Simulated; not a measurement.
# ZnS: relaxation of cell and atoms with PBEsol

The system is ZnS.

```
CELL_PARAMETERS angstrom
0.00000 2.70200 2.70200
2.70200 0.00000 2.70200
2.70200 2.70200 0.00000
ATOMIC_POSITIONS crystal
Zn 0.75000 0.75000 0.75000
S 0.00000 0.00000 0.00000
```

```yaml
Program: an electronic-structure code
Task: relaxation of cell and atoms
Functional: PBEsol
Potentials_or_basis: all-electron LAPW, scalar-relativistic
Basis_error_allowed: 0.001 eV/atom
k_mesh: 9 × 9 × 9
Occupations: fermi-dirac, width 0.05 eV
Spin: no spin polarisation
Target_pressure: 30 GPa
```

```
Relaxed volume                                         : 15.28 Å³/atom
Relaxed cell                                           : a = 3.510 Å, b = 3.510 Å, c = 3.510 Å, α = 60.00°, β = 60.00°, γ = 60.00°
Space group after relaxing (to 0.05 Å)                 : F-43m (No. 216)
Energy change on relaxing (the enthalpy is what falls) : +295.5 meV/atom
Ionic steps                                            : 6
Pressure after relaxing                                : 30.0 GPa
Band gap on the k mesh                                 : 2.61 eV
```

Step by step:
```
step  energy change (eV)  largest force (eV/Å)  volume (Å³)
   1              0.0000                0.0000        39.45
   2              0.1445                0.0000        34.07
   3              0.8852                0.0000        29.21
   4              0.5694                0.0000        30.69
   5              0.5911                0.0000        30.57
   6              0.5911                0.0000        30.57
```

Final structure:
```yaml
crystal:
  lattice:
    - [0.00000, 2.48172, 2.48172]
    - [2.48172, 0.00000, 2.48172]
    - [2.48172, 2.48172, 0.00000]
  atoms:
    - { symbol: Zn, position: [0.75000, 0.75000, 0.75000] }
    - { symbol: S, position: [0.00000, 0.00000, 0.00000] }
```

Run time: 23 s on 1 thread of Intel(R) Xeon(R) 6975P-C (Granite Rapids), with other jobs on the host, peak memory 0.31 GiB.

Caveat: the volume moved by over 15 %; an odd mesh through Γ misses points on the zone boundary, where band edges often lie.
